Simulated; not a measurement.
## InSb, one cell by several methods

```yaml
crystal:
  lattice:
    - [5.35700, 0.05357, 0.05357]
    - [0.05712, 5.71200, 0.05712]
    - [0.03063, 0.03063, 3.06300]
  atoms:
    - { symbol: In, position: [0.00000, 0.00000, 0.00000] }
    - { symbol: In, position: [0.50000, 0.50000, 0.00000] }
    - { symbol: Sb, position: [0.50000, 0.00000, 0.83500] }
    - { symbol: Sb, position: [0.00000, 0.50000, 0.16500] }
```

Atom numbers follow the list: In1, In2, Sb3, Sb4.

The geometry is COD entry 1525500, unchecked; take it as a test cell. The listed cell was then made from it by scaling, straining or moving an atom.

Spin–orbit coupling is left out, though it moves levels of the heavy atoms by tenths of an eV or more.

Levels of theory: DFT, LDA, PAW with the program's default frozen-core files, scalar-relativistic; DFT, LDA, all-electron LAPW, scalar-relativistic.

For PAW: a Γ-centred 6×6×11 k mesh, Fermi–Dirac smearing of 0.08 eV, cutoff 420 eV, no spin polarisation; the PAW files were made with PBE, and the program remakes their frozen cores for this functional. LAPW targets a basis error of 1 meV/atom. The runs share mesh, smearing and spin set-up. Plane-wave (PAW) pressures include the program's estimate of the Pulay term.

Stress and pressure are positive in compression.

The change that made this cell: equal xy, yz and zx engineering shear strains of +2 %.

PAW results:

```
              quantity     PAW
        pressure (GPa)   11.57
       stress xx (GPa)   22.67
       stress yy (GPa)    8.55
       stress zz (GPa)    3.48
       stress yz (GPa)   -0.24
       stress xz (GPa)   -0.34
       stress xy (GPa)   -0.61
force on In1, z (eV/Å)   0.247
force on Sb3, z (eV/Å)  -0.602
```

(1) What does LAPW (all electrons) give for the same quantities?

Answers

(1) 
| quantity | LAPW |
| --- | --- |
| pressure (GPa) | 11.60 |
| stress xx (GPa) | 22.69 |
| stress yy (GPa) | 8.59 |
| stress zz (GPa) | 3.51 |
| stress yz (GPa) | -0.24 |
| stress xz (GPa) | -0.34 |
| stress xy (GPa) | -0.61 |
| force on In1, z (eV/Å) | 0.247 |
| force on Sb3, z (eV/Å) | -0.602 |

Run times: of two timed runs behind this (inputs of 4 atoms), the shorter took 18 s of wall time and the longer 2 min, on one thread of Intel Xeon 6975P-C (Granite Rapids). Launch command: `dft run input.yaml --threads 1 --pin off --max-ram 6144MiB --backend cpu --events-out ev --progress --plain --runs-dir out`. The hosts were shared, and the program was a development build.
